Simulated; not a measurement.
TiAs:

```
As Ti
1.0
     3.68019    0.00000    0.00000
    -1.84009    3.18714    0.00000
     0.00000    0.00000    6.02367
As Ti
2 2
Direct
  0.33333 0.66667 0.25000
  0.66667 0.33333 0.75000
  0.00000 0.00000 0.00000
  0.00000 0.00000 0.50000
```

The cell is a database's computed one.

Base run:

| Quantity | Value |
| --- | --- |
| Program | unnamed code |
| Functional | r2SCAN |
| Potentials or basis | all-electron LAPW, scalar-relativistic |
| Cutoff | 244 eV |
| Density cutoff | 977 eV |
| Basis error allowed | 0.002 eV/atom |
| k mesh | 8 × 8 × 5 |
| Occupations | fermi-dirac, width 0.05 eV |
| Spin | no spin polarisation |

Its results: pressure -0.2 GPa.

After a change of settings the same cell gave: pressure -6.7 GPa. Which change was it?
A. functional from r2SCAN to PBEsol; potentials or basis from all-electron LAPW, scalar-relativistic to all-electron LAPW, non-relativistic
B. functional from r2SCAN to PBEsol; potentials or basis from all-electron LAPW, scalar-relativistic to all-electron LAPW, inner shells corrected to Dirac's equation
C. functional from r2SCAN to PBEsol
D. functional from r2SCAN to LDA

D.

Not every run made on this cell is shown here.

Run times: 12 timed runs behind this (inputs of 4 atoms) needed 12 to 53 s of wall time each (median 19 s), on 2 threads of various Arm Neoverse and Intel Xeon processors. The hosts were shared with other jobs. The program was a development build.
